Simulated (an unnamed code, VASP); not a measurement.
Ti: VASP beside the unnamed code

```
Ti
1.0
    -1.64100    1.64100    1.64100
     1.64100   -1.64100    1.64100
     1.64100    1.64100   -1.64100
Ti
1
Direct
  0.00000 0.00000 0.00000
```

This isn't the form of Ti at room conditions, which is hcp.

Alike in both runs: task relaxation of cell and atoms; functional RPBE; dispersion D4; k mesh 11 × 11 × 11; occupations fermi-dirac, width 0.05 eV; no spin polarisation.

```csv
,VASP,unnamed code
version,VASP 6.6.1,unnamed code
potentials or method,"VASP PAW PBE potentials, release 64 (Ti_sv), cutoff 600 eV","all-electron LAPW, scalar-relativistic"
```

```csv
,VASP,unnamed code,unnamed code less VASP
relaxed volume (Å³/atom),17.19,17.23,+0.046
relaxed cell length with the largest relative difference (Å),2.816,2.818,+0.0025
energy change over the relaxation (meV/atom),-4,-4,+0.8
```

The unnamed code ran all-electron here, so the differences hold the error of VASP's frozen core and of both bases.

Caveats: the PAW data sets were made with another functional, which shifts forces and pressure a little (VASP); pairwise dispersion overbinds metals, which lowers pressure and volume (VASP).

How long it took:

|  | VASP | unnamed code |
| --- | --- | --- |
| wall time | not given | 8.6 s |
| run on | 1 core | 1 thread |
| processor | Intel Xeon 6975P-C (Granite Rapids) | Arm Neoverse V1 |
| launch command | `mpirun -np 1 vasp_std > vasp.out` | `dft run input.yaml --threads 1 --pin off --max-ram 3072MiB --backend cpu --events-out ev --progress --plain --runs-dir out` |

Each time is that of a single run on a shared host, so it is rough. The unnamed code's time covers its whole relaxation, of 5 steps. The unnamed code was a development build. These times show the scale of the cost.
